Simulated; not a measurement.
The system is Te2W.

```
W Te
1.0
     3.49600    0.00000    0.00000
     0.00000    6.28200    0.00000
     0.00000    0.00000   14.07000
W Te
4 8
Direct
  0.00000 0.90050 0.50000
  0.50000 0.09950 0.00000
  0.50000 0.54140 0.51490
  0.00000 0.45860 0.01490
  0.50000 0.80020 0.36000
  0.00000 0.19980 0.86000
  0.00000 0.85170 0.11070
  0.50000 0.14830 0.61070
  0.50000 0.35590 0.15510
  0.00000 0.64410 0.65510
  0.00000 0.29410 0.40350
  0.50000 0.70590 0.90350
```

Program: an electronic-structure code. Alike in all runs: task band structure; potentials or basis built-in PAW; no spin polarisation; cell as given; k mesh 8 × 5 × 2; cutoff (eV) 420; smearing fermi-dirac 0.05 eV.

Order these runs on this cell by their pressure, lowest first.
A. level LDA+U; U W d U = 3.5 eV; hubbard projectors ortho-atomic (the default); double counting fll (the default)
B. level PBEsol+U; U W d U = 3.5 eV; hubbard projectors ortho-atomic (the default); double counting fll (the default)
C. level exchange-only PBE
D. level PBE
E. level RPBE

A (-3.3 GPa), B (-1.3 GPa), D (2.5 GPa), E (4.5 GPa), C (16.2 GPa).

Caveats: the PAW data sets come from PBE, with cores solved anew for the run's functional, which leaves a small shift of forces and pressure (some runs); this functional lacks dispersion, which binds the layers, so the pressure and a relaxed spacing across them are unreliable (some runs); U without spin polarisation on a metal has little footing (some runs); the U is typed as a test and isn't derived for this compound (some runs); so large a pressure means that the cell lies far from this level's equilibrium, or that cutoff or potentials fall short (some runs).

Time and hardware: 5 timed runs behind this (inputs of 12 atoms) took 2.4 to 5.4 min of wall time each (median 3.1 min), on 2 threads of AMD EPYC 7B13 (Zen 3) or AMD EPYC 9B14 (Zen 4). For example: PBEsol+U band structure, 2.7 min; RPBE band structure, 3.1 min; LDA+U band structure, 4.7 min; PBE band structure, 5.4 min. This isn't a like-for-like benchmark. The hosts were shared, and the program was a development build.
